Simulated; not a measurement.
**SnS2: response to strain**

Aim: deform SnS2 (equal xx and yy strain of +1 %) and compute stress, forces and field gradients with LAPW, PAW and all-electron datasets made for the crystal.

Program: an electronic-structure code. Level of theory: DFT PBEsol, scalar-relativistic. These are calculated values, not measurements.

## (1) The structure to begin with

Symmetry: P-3m1, No. 164, trigonal system. Conventional cell: a = 3.598 Å, b = 3.598 Å, c = 5.494 Å, α = 90.00°, β = 90.00°, γ = 120.00°. Around Sn (site symmetry -3m) lie 6 S at 2.53 Å. S (site symmetry 3m) has 3 Sn at 2.53 Å as nearest neighbours.

Coordinates:

```
Sn S
1.0
     3.59830    0.00000    0.00000
    -1.79915    3.11622    0.00000
     0.00000    0.00000    5.49400
Sn S
1 2
Direct
  0.00000 0.00000 0.00000
  0.66667 0.33333 0.26390
  0.33333 0.66667 0.73610
```

Atoms are numbered in the order of the input: Sn1, S2, S3.

## (2) The deformed structure

Space group P-3m1 before, P-3m1 after.

## (3) Full-potential LAPW

input.yaml

```yaml
crystal:
  lattice:
    - [3.6342833453, 0.0, 0.0]
    - [-1.8171416726, 3.1473817016, 0.0]
    - [0.0, 0.0, 5.494]
  atoms:
    - { symbol: Sn, position: [0.0, 0.0, 0.0] }
    - { symbol: S, position: [0.6666666667, 0.3333333333, 0.2639] }
    - { symbol: S, position: [0.3333333333, 0.6666666667, 0.7361] }
kpoints:
  mp_grid: { grid: [10, 10, 6] }
  band_path:
    path:
      - [0.0, 0.0, 0.0]
      - [0.5, 0.0, 0.0]
      - [0.3333333333, 0.3333333333, 0.0]
      - [0.0, 0.0, 0.0]
      - [0.0, 0.0, 0.5]
      - [0.5, 0.0, 0.5]
      - [0.3333333333, 0.3333333333, 0.5]
      - [0.0, 0.0, 0.5]
      - [0.5, 0.0, 0.5]
    npoints: 5
scf:
  occupations: { method: fermi_dirac, width: 0.01 }
hamiltonian:
  xc: pbesol
  pseudopotentials: { kind: all_electron, lapw: { basis_error: 0.001 } }
output:
  forces: true
  stress: true
  eigenvalues: true
```

Command:

```console
dft run input.yaml --threads 1 --pin off --max-ram 6144MiB --backend cpu --events-out ev --progress --plain --runs-dir out
```

What it wrote:

```text
LAPW: plane waves up to 7.933 Å⁻¹, error target 1.0e-3 eV per atom; small_component_spin mean_spin; S in spheres of 1.111 Å, 14 of its electrons in bands, Dirac shells []; Sn in spheres of 1.439 Å, 22 of its electrons in bands, Dirac shells []
Engine: dft
Pseudopotentials: kind: all_electron
Pseudopotential: Sn, LAPW, valence charge 22, Koelling and Harmon's equation, gaussian nucleus
Pseudopotential: S, LAPW, valence charge 14, Koelling and Harmon's equation, gaussian nucleus
Functional definition: PBEsol
  exchange = pbesol_x
  correlation = pbesol_c
Crystal: 3 atoms, lattice volume = 62.843 Å³
Basis set: ecut = 239.77117192279096 eV, 523 PW (Γ), exchange–correlation at level 2
Bands: 30, of which v1, the nominal top of the filled ones, is band 25 counted from 1 (24 counted from 0)
Symmetry: 12 space group operations
Space group: P-3m1 (ITA 164), of the structure as read, at distance tolerance 4.0e-5 Å
k-points: 72 of 600
Non-local potential: Sn, projectors of the file, none
Non-local potential: S, projectors of the file, none
Initial density: superposition of atomic densities (chi_scale 0.1, normalization cell, long waves kept (reshape's long-wave potential 0.10 eV rms))
Initial wavefunctions: plane waves of lowest kinetic energy (no species holds an atomic orbital)
Functional: x = pbesol(κ = 0.804, μ = 0.12345679012345678), c = pbesol(β = 0.046)
iter 1 solved again at ethr=2.48e-3 eV; its pass at ethr=1.00e-1 eV (dr2=1.24e0 eV) is discarded
SCF iter   1: F=—  HF=-189707.761799 eV  |F-HF|=—  |Δ(HF+E_count)|=         —  Δρ=3.62e-2  dr2=1.24e0  ethr=2.48e-3  ⟨swp⟩=2.0  Hψ=14823  notcnv=0
preconditioner: auto → Resta (q_TF=auto, 2.626 Å⁻¹)  ε∞=3.2  [insulator: Δε(μ)=1.457 eV  Ē_g=16.258 eV  σ=0.010 eV  W_gap=1.00  n_scr=22 (ndim 8)  ℏωp=23.9 eV  f_vac=0.032  D(μ)=0.00/eV (n_scr^D=0)  ε∞_Penn≈3.2]
SCF iter   2: F=—  HF=-189707.313206 eV  |F-HF|=—  |Δ(HF+E_count)|=   4.49e-1  Δρ=1.53e-2  dr2=1.66e-1  ethr=2.48e-3  ⟨swp⟩=3.0  Hψ=6407  notcnv=0
SCF iter   3: F=—  HF=-189707.278016 eV  |F-HF|=—  |Δ(HF+E_count)|=   3.52e-2  Δρ=7.08e-3  dr2=3.58e-2  ethr=3.31e-4  ⟨swp⟩=2.0  Hψ=6193  notcnv=0
iter 4 solved again at ethr=2.75e-6 eV; its pass at ethr=7.15e-5 eV (dr2=1.38e-3 eV) is discarded
SCF iter   4: F=—  HF=-189707.275944 eV  |F-HF|=—  |Δ(HF+E_count)|=         —  Δρ=1.39e-3  dr2=1.36e-3  ethr=2.75e-6  ⟨swp⟩=2.0  Hψ=10759  notcnv=0
the basis was enlarged: its passes take 123.7 KiB over the memory plan, 1 of 1 planned eigensolver slots
SCF iter   5: F=—  HF=-189707.275793 eV  |F-HF|=—  |Δ(HF+E_count)|=   1.51e-4  Δρ=3.62e-4  dr2=8.98e-5  ethr=2.72e-6  ⟨swp⟩=2.1  Hψ=6204  notcnv=0
SCF iter   6: F=—  HF=-189707.275848 eV  |F-HF|=—  |Δ(HF+E_count)|=   5.52e-5  Δρ=1.48e-4  dr2=1.47e-5  ethr=1.80e-7  ⟨swp⟩=3.0  Hψ=6019  notcnv=0
SCF iter   7: F=—  HF=-189707.275870 eV  |F-HF|=—  |Δ(HF+E_count)|=   2.16e-5  Δρ=3.28e-5  dr2=9.55e-7  ethr=2.94e-8  ⟨swp⟩=3.0  Hψ=6265  notcnv=0
SCF iter   8: F=-189707.275872 eV  HF=-189707.275872 eV  |F-HF|=4.77e-8  |Δ(HF+E_count)|=   1.77e-6  Δρ=8.27e-6  dr2=6.12e-8  ethr=1.91e-9  ⟨swp⟩=3.0  Hψ=6394  notcnv=0
SCF 1 converged in 8 iterations: F = -189707.275872 eV  dr2 = 6.12e-8
NSCF: frozen V_eff on 41 k-points
SCF converged after 8 iterations
Free energy (F): -189707.275872 eV
Harris-Foulkes:  -189707.275872 eV  (|F-HF|=4.77e-8)
Internal energy: -189707.275872 eV  (E = F + TS)
E sigma→0 (E₀):  -189707.275872 eV
Fermi energy:    10.222202 eV
--- Per-component energies (eV) ---
  E_band       = -3193.270769
  E_kinetic    = 198476.261649
  E_xc         = -5784.652735
  E_electrostatic = -382398.884786  (all electrons and nuclei)
  E_smearing   = -0.000000  (= −TS)
  E_closure    = 0.000000  (closes the sum)
  E_atoms      = -189693.124775  (free atoms, spherical and without spin; not in F)
  Σ components = -189707.275872   (vs F -189707.275872, Δ=0.00e0)
  Basis errors (estimates in eV, not in F): energy 4.9e-4 per atom: plane waves 4.4e-4 (2.5e-4 summed), levels above the bands 5.6e-274, relativity 2.1e-8, radial functions 4.4e-5, core shells 1.8e-8; eigenvalues (radial functions only) 5.2e-6; not estimated: angular momenta, meshes, grids; target (lapw.basis_error) 1.0e-3; muffin-tin radii S 1.111 Å, Sn 1.439 Å
--- Forces (eV/Å), atoms counted from 1 ---
  atom   1  Sn     0.00000000     0.00000000     0.00000000
  atom   2  S      0.00000000     0.00000000     0.20279987
  atom   3  S      0.00000000    -0.00000000    -0.20279987
  max |Σ_I F_I| component: 4.63e-18 eV/Å
--- Stress (GPa, compression-positive) ---
        2.972617       0.000000       0.000000
        0.000000       2.972617       0.000000
       -0.000000       0.000000       4.347648
  P = ⅓ Tr σ = 3.4310 GPa (34.310 kbar)
--- Band table (eV; the first three rows and the last of 72) ---
  k-point 0: bands = ["-194.7532", "-194.7532", "-139.8215", "-139.8215", "-139.8215", "-139.8215", "-139.7792", "-139.7792", "-119.2947", "-75.1404", "-75.1404", "-75.1382", "-11.5590", "-11.5590", "-11.5112", "-11.4799", "-11.4799", "-4.7703", "-2.3493", "3.3487", "8.6368", "8.6368", "8.8166", "8.8166", "9.7665", "11.2390", "12.7527", "14.7603", "14.7603", "18.5874"]
  k-point 1: bands = ["-194.7532", "-194.7532", "-139.8215", "-139.8215", "-139.8215", "-139.8215", "-139.7792", "-139.7792", "-119.2947", "-75.1404", "-75.1404", "-75.1382", "-11.5590", "-11.5590", "-11.5110", "-11.4800", "-11.4800", "-4.7027", "-2.5198", "3.6791", "8.5650", "8.5650", "8.9151", "8.9151", "9.0281", "11.7699", "12.8020", "14.6280", "14.6280", "18.4334"]
  k-point 2: bands = ["-194.7532", "-194.7532", "-139.8215", "-139.8215", "-139.8215", "-139.8215", "-139.7792", "-139.7792", "-119.2947", "-75.1404", "-75.1404", "-75.1382", "-11.5590", "-11.5590", "-11.5107", "-11.4800", "-11.4800", "-4.5385", "-2.8701", "4.4763", "7.8410", "8.4886", "8.4886", "9.0468", "9.0468", "12.4037", "12.8947", "14.3854", "14.3854", "17.9210"]
  k-point 71: bands = ["-194.7532", "-194.7532", "-139.8215", "-139.8215", "-139.8215", "-139.8215", "-139.7792", "-139.7792", "-119.2946", "-75.1410", "-75.1409", "-75.1381", "-11.6021", "-11.5727", "-11.4870", "-11.4721", "-11.4511", "-2.2120", "-1.9719", "2.1212", "4.7535", "5.0008", "5.6504", "9.2144", "9.2532", "12.6268", "14.5833", "14.7713", "16.2482", "17.6912"]
```

It took 29 s on 1 thread of Arm Neoverse V2, shared host; peak memory 0.47 GiB.

Read from it: pressure 3.43 GPa; gap 0.92 eV; largest force 0.203 eV/Å.

## (4) PAW with frozen cores

input.yaml

```yaml
crystal:
  lattice:
    - [3.6342833453, 0.0, 0.0]
    - [-1.8171416726, 3.1473817016, 0.0]
    - [0.0, 0.0, 5.494]
  atoms:
    - { symbol: Sn, position: [0.0, 0.0, 0.0] }
    - { symbol: S, position: [0.6666666667, 0.3333333333, 0.2639] }
    - { symbol: S, position: [0.3333333333, 0.6666666667, 0.7361] }
kpoints:
  mp_grid: { grid: [10, 10, 6] }
scf:
  occupations: { method: fermi_dirac, width: 0.01 }
hamiltonian:
  xc: pbesol
  pseudopotentials: { kind: paw }
output:
  forces: true
  stress: true
  eigenvalues: true
  efg: { contact_densities: true }
```

Command:

```console
dft run input.yaml --threads 1 --pin off --max-ram 6144MiB --backend cpu --events-out ev --progress --plain --runs-dir out
```

What it wrote:

```text
Sn: output.efg is read without spin–orbit coupling, which moves field gradients at and beside such atoms by some per cent and up to a factor of two; PAW files take it under magnetization.noncollinear and magnetization.spin_orbit
[... 1 set-up line as earlier in the session ...]
Pseudopotentials: kind: paw
Pseudopotential: Sn, paw, valence charge 14, recommended cutoff 420 eV (normal)
Pseudopotential: S, paw, valence charge 6, recommended cutoff 420 eV (normal)
[... 3 set-up lines as earlier in the session ...]
Crystal: 3 atoms, lattice volume = 62.843 Å³
Basis set: ecut = 420 eV, 1195 PW (Γ), exchange–correlation on 50×50×80 points (8 copies of the dense FFT grid, shifted against one another)
Bands: 17, of which v1, the nominal top of the filled ones, is band 13 counted from 1 (12 counted from 0)
[... 2 set-up lines as earlier in the session ...]
k-points: 72 of 600
Non-local potential: Sn, projectors of the file, l = 0: 2, l = 1: 2, l = 2: 2, l = 3: 2
Non-local potential: S, projectors of the file, l = 0: 2, l = 1: 2, l = 2: 2
PAW form: soft (Blöchl's): semilocal exchange-correlation on the pseudo side does not see the compensation charge
PAW frozen core: Sn, regenerated for the run's functional, and the local potential with it (the file was generated under x = pbe(κ = 0.804, μ = 0.2195149727645171), c = pbe(β = 0.06672455060314922))
PAW frozen core: S, regenerated for the run's functional, and the local potential with it (the file was generated under x = pbe(κ = 0.804, μ = 0.2195149727645171), c = pbe(β = 0.06672455060314922))
PAW one-centre angular grid: Sn, 590 points (default); XC on 64 Gauss nodes
PAW one-centre angular grid: S, 110 points (default); XC on 64 Gauss nodes
Initial density: superposition of atomic densities (neutral atoms: chi_scale 0, normalization atom), corrected by the library's trained network
Initial wavefunctions: pseudopotential atomic-orbital guess
[... 1 set-up line as earlier in the session ...]
SCF iter   1: F=—  HF=-7720.786908 eV  |F-HF|=—  |Δ(HF+E_count)|=         —  Δρ=4.87e-3  dr2=2.39e-2  ethr=1.77e-3  ⟨swp⟩=6.5  Hψ=7342  notcnv=0
preconditioner: auto → Resta (q_TF=auto, 2.355 Å⁻¹)  ε∞=3.2  [insulator: Δε(μ)=0.869 eV  Ē_g=16.115 eV  σ=0.010 eV  W_gap=1.00  n_scr=22 (ndim 8)  ℏωp=23.9 eV  f_vac=0.010  D(μ)=0.00/eV (n_scr^D=0)  ε∞_Penn≈3.2]
SCF iter   2: F=—  HF=-7720.779105 eV  |F-HF|=—  |Δ(HF+E_count)|=   7.80e-3  Δρ=2.02e-3  dr2=2.73e-3  ethr=9.18e-5  ⟨swp⟩=2.6  Hψ=2352  notcnv=0
SCF iter   3: F=—  HF=-7720.778419 eV  |F-HF|=—  |Δ(HF+E_count)|=   6.87e-4  Δρ=5.09e-4  dr2=1.32e-4  ethr=1.05e-5  ⟨swp⟩=2.1  Hψ=2454  notcnv=0
SCF iter   4: F=—  HF=-7720.778427 eV  |F-HF|=—  |Δ(HF+E_count)|=   7.60e-6  Δρ=2.30e-4  dr2=2.82e-5  ethr=5.09e-7  ⟨swp⟩=2.0  Hψ=2149  notcnv=0
SCF iter   5: F=—  HF=-7720.778424 eV  |F-HF|=—  |Δ(HF+E_count)|=   2.15e-6  Δρ=3.63e-5  dr2=7.34e-7  ethr=1.09e-7  ⟨swp⟩=2.7  Hψ=2110  notcnv=0
SCF iter   6: F=-7720.778425 eV  HF=-7720.778425 eV  |F-HF|=3.01e-8  |Δ(HF+E_count)|=   4.15e-7  Δρ=7.37e-6  dr2=3.21e-8  ethr=3.85e-10  ⟨swp⟩=6.1  Hψ=6208  notcnv=0
SCF 1 converged in 6 iterations: F = -7720.778425 eV  dr2 = 3.21e-8
SCF converged after 6 iterations
Free energy (F): -7720.778425 eV
Harris-Foulkes:  -7720.778425 eV  (|F-HF|=3.01e-8)
Internal energy: -7720.778425 eV  (E = F + TS)
E sigma→0 (E₀):  -7720.778425 eV
Fermi energy:    8.401577 eV
--- Per-component energies (eV) ---
  E_band       = -94.425406
  E_kinetic    = 402.542207
  E_local      = -1404.837025  (includes V_loc(G=0)·N_el)
  E_nonlocal   = 29.322434
  E_hartree    = 761.757734
  E_xc         = -570.388679
  E_vxc        = -270.759151  (∫ρ·V_xc dr)
  E_paw        = -5239.634327  (= ΣΔE_a)
  E_vpaw       = -374.208300  (= ΣTr[D̂ρ^β])
  E_aug_tail   = 0.000002  (compensation charges beyond the density's cutoff)
  E_ewald      = -1699.949510
  E_core_change = 0.408738  (= ΣΔE_core)
  E_smearing   = -0.000000  (= −TS)
  E_closure    = -0.000000  (closes the sum)
  Σ components = -7720.778425   (vs F -7720.778425, Δ=0.00e0)
--- Forces (eV/Å), atoms counted from 1 ---
  atom   1  Sn     0.00000000     0.00000000     0.00000000
  atom   2  S     -0.00000000    -0.00000000     0.20516649
  atom   3  S      0.00000000     0.00000000    -0.20516649
  max |Σ_I F_I| component: 5.55e-17 eV/Å
--- Stress (GPa, compression-positive) ---
        2.985293       0.000000       0.000000
        0.000000       2.985293      -0.000000
       -0.000000      -0.000000       4.359676
  P = ⅓ Tr σ = 3.4434 GPa (34.434 kbar)
--- PAW observables at the nuclei: V_zz in 10²¹ V/m², potentials from the cell's mean, atoms counted from 1 ---
  atom   1  Sn V_zz =    +1.269283   η = 0.0000   by run symmetry: allowed
            electrostatic potential = -8170.742637 V   contact ρ = 1234523.444440 e/Å³
  atom   2  S  V_zz =    -4.746751   η = 0.0000   by run symmetry: allowed
            electrostatic potential = -1635.206833 V   contact ρ = 19704.960690 e/Å³
  atom   3  S  V_zz =    -4.746751   η = 0.0000   by run symmetry: allowed
            electrostatic potential = -1635.206833 V   contact ρ = 19704.960690 e/Å³
--- Band table (eV; the first three rows and the last of 72) ---
  k-point 0: bands = ["-13.3718", "-13.3718", "-13.3240", "-13.2928", "-13.2928", "-6.5945", "-4.1726", "1.5294", "6.8146", "6.8146", "6.9943", "6.9943", "7.9487", "9.4116", "10.9293", "12.9377", "12.9377"]
  k-point 1: bands = ["-13.3718", "-13.3718", "-13.3238", "-13.2928", "-13.2928", "-6.5270", "-4.3430", "1.8598", "6.7429", "6.7429", "7.0928", "7.0928", "7.2083", "9.9442", "10.9784", "12.8053", "12.8053"]
  k-point 2: bands = ["-13.3718", "-13.3718", "-13.3236", "-13.2929", "-13.2929", "-6.3631", "-4.6928", "2.6574", "6.0198", "6.6664", "6.6664", "7.2244", "7.2244", "10.5777", "11.0713", "12.5626", "12.5626"]
  k-point 71: bands = ["-13.4148", "-13.3853", "-13.3001", "-13.2852", "-13.2639", "-4.0356", "-3.7949", "0.2970", "2.9310", "3.1793", "3.8280", "7.3940", "7.4324", "10.8046", "12.7608", "12.9484", "14.4263"]
```

It took 5.7 s on 1 thread of Arm Neoverse V2, shared host; peak memory 0.4 GiB.

Read from it: pressure 3.44 GPa; gap on the k mesh 0.92 eV; largest force 0.205 eV/Å; Vzz Sn1 1.27 (η = 0.00), S2 -4.75 (η = 0.00) (10²¹ V/m²).

[end of part 1 of 2]
